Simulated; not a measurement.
Put FePt in P-6m2 (No. 187): Fe on 1f; Pt on 1a. The cell of FePt is invented: species swapped into a database cell of WC, with Pt on the W sites and Fe on the C sites.

The calculation used DFT PBE, scalar-relativistic, plane waves, PAW. Cutoff 420 eV, Γ-centred mesh, Gaussian smearing, collinear spin.

Formation energies are uncorrected and refer to the elements' standard structures at the same level.

Q: Give the relaxed lattice parameters and positions.

A:

Space group P-6m2 (No. 187). a = 2.729 Å, b = 2.729 Å, c = 4.371 Å, α = 90.00°, β = 90.00°, γ = 120.00°
```json
{"atom": "Fe", "site": "1f", "symmetry": "-6m2", "x": "0.6667", "y": "0.3333", "z": "0.5000"}
{"atom": "Pt", "site": "1a", "symmetry": "-6m2", "x": "0.0000", "y": "0.0000", "z": "0.0000"}
```

Fe has 6 Pt at 2.69 Å and 6 Fe at 2.73 Å; Pt is surrounded by 6 Fe at 2.69 Å and 6 Pt at 2.73 Å. Another local minimum with the same sites may exist.

Q: And its energy and gap?

A: The formation energy is −0.11 eV/atom and the gap on the 24×24×12 mesh of the 2-atom cell is 0 eV (a metal). The net moment per atom is 1.58 μB and the moment by site is Fe 2.9; Pt 0.3 μB.

The last run used collinear spin and Gaussian smearing of 0.10 eV. Spin–orbit coupling, which can matter for Pt, is left out. The magnetic state reached may not be the lowest. A structure relaxed within its symmetry needn't be a true minimum. Another cell of FePt relaxed alike, in P4/mmm (a cell as deposited in COD), lies 121 meV/atom lower, so this cell isn't the stable form at this level. Site moments count only spheres around the atoms; the net moment includes the space between them.

Wall-clock times with 2 atoms in the input, where recorded: PBE single point, 4.8 s; PBE cell relaxation (3 runs), 82 s to 4.5 min each. They ran on one thread of Arm Neoverse V2. Launch command: `dft run input.yaml --threads 1 --pin off --max-ram 2560MiB --backend cpu --events-out ev --progress --plain --runs-dir out`. Each time covers all that its run computed. The hosts were shared, and the program was a development build.
